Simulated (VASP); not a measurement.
MgSe, 4 atoms in the cell. The structure is hexagonal, space group P6_3mc (No. 186). The conventional cell has a = 4.069 Å, b = 4.069 Å, c = 6.571 Å, α = 90.00°, β = 90.00°, γ = 120.00°. Mg (site symmetry 3m) is surrounded by 4 Se at 2.48 to 2.49 Å. Se (site symmetry 3m) is surrounded by 4 Mg at 2.48 to 2.49 Å. The cell comes from a database or a generator and needn't be the stable form of this composition. The cell isn't the ideal one: functional LDA, strained and moved within the space group.

- Program: VASP 6.6.1
- Task: single point
- Functional: LDA
- Potentials or basis: VASP PAW LDA potentials, release 64 (Mg, Se)
- Cutoff: 520 eV
- k mesh: 9 × 9 × 4
- Occupations: gaussian, width 0.02 eV
- Spin: no spin polarisation
- Dipole correction: no
- Further INCAR settings: ALGO = Fast; EDIFF = 1e-06; NBANDS = 16

Potentials or basis: VASP PAW LDA potentials, release 64 (Mg, Se).

The run is started by

```console
$ cat potpaw_LDA.64/Mg/POTCAR potpaw_LDA.64/Se/POTCAR > POTCAR
$ mpirun -np 1 vasp_std > vasp.out
```

Hardware: 1 thread of Intel(R) Xeon(R) Platinum 8375C CPU @ 2.90GHz (Ice Lake) (shared host).

Estimate the wall time of this run.

Wall time 81 s on 1 thread of Intel(R) Xeon(R) Platinum 8375C CPU @ 2.90GHz (Ice Lake), on a shared host, peak memory 0.19 GiB. Counts: scf iterations 13, k points 36.
